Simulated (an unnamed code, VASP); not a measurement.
This is a calculation of HgS for VASP 6.6.1.

Contents of INCAR:

```
PREC = Accurate
ENCUT = 520
EDIFF = 1E-7
ISMEAR = -1
SIGMA = 0.05
LREAL = False
LASPH = True
NELM = 80
ALGO = Normal
ISIF = 2
LWAVE = False
LCHARG = False
GGA = PE
NBANDS = 16
```

KPOINTS

```
regular mesh
0
Gamma
  8 8 8
```

Contents of POSCAR:

```
HgS
1.0
    0.0000000000      2.7907650000      2.7907650000
    2.7907650000      0.0000000000      2.7907650000
    2.7907650000      2.7907650000      0.0000000000
Hg S
1 1
Direct
   -0.0129160000      0.0057010000      0.0006570000
    0.5042100000      0.4931330000      0.5037080000
```

Potentials or basis: VASP PAW PBE potentials, release 64 (Hg, S).

Command:

```console
$ cat potpaw_PBE.64/Hg/POTCAR potpaw_PBE.64/S/POTCAR > POTCAR
$ mpirun -np 1 vasp_std > vasp.out
```

Question: Set up the same calculation for the unnamed code. Potentials there: unnamed-code PAW.

Answer: As run (the cutoff follows the program's own potentials):

Contents of input.yaml:

```yaml
crystal:
  lattice:
    - [0.0, 2.790765, 2.790765]
    - [2.790765, 0.0, 2.790765]
    - [2.790765, 2.790765, 0.0]
  atoms:
    - { symbol: Hg, position: [-0.012916, 0.005701, 0.000657] }
    - { symbol: S, position: [0.50421, 0.493133, 0.503708] }
hamiltonian:
  xc: pbe
  pseudopotentials: { kind: paw }
kpoints:
  mp_grid: { grid: [8, 8, 8] }
scf:
  occupations: { method: fermi_dirac, width: 0.05 }
output:
  forces: true
  stress: true
  eigenvalues: true
```

Potentials or basis: unnamed-code PAW.

Command:

```console
$ dft run input.yaml --threads 1 --pin off --max-ram 3584MiB --backend cpu --events-out ev --progress --plain --runs-dir out
```

Both were run:

|  | VASP | unnamed code | unnamed code less VASP |
| --- | --- | --- | --- |
| gap on the k mesh at the Fermi level (eV) | none | none | - |
| pressure (GPa) | -0.2 | -0.5 | -0.31 |
| largest component of the traceless stress (GPa) | 0.13 | 0.12 | -0.004 |
| rms of the force components (eV/Å) | 0.057 | 0.055 | -0.0020 |

Atom by atom the forces differ by 0.002 eV/Å (rms over components). A gap of «none» marks a metal or a gap that the smearing closes. With one functional, cell and mesh, what is left measures potentials, basis and numerics. The two sets of potentials don't hold the same shells in valence.

The runs have no spin-orbit coupling, so splittings on Hg are missing.

Cost of the runs:

|  | VASP | unnamed code |
| --- | --- | --- |
| wall time | not given | 11 s |
| run on | 1 core | 1 thread |
| processor | Intel Xeon 6975P-C (Granite Rapids) | Intel Xeon at 2.3 GHz |
| launch command | `mpirun -np 1 vasp_std > vasp.out` | `dft run input.yaml --threads 1 --pin off --max-ram 3584MiB --backend cpu --events-out ev --progress --plain --runs-dir out` |

Each time is that of a single run on a shared host, so it is rough. A run may also have computed things that aren't shown. The unnamed code was a development build.
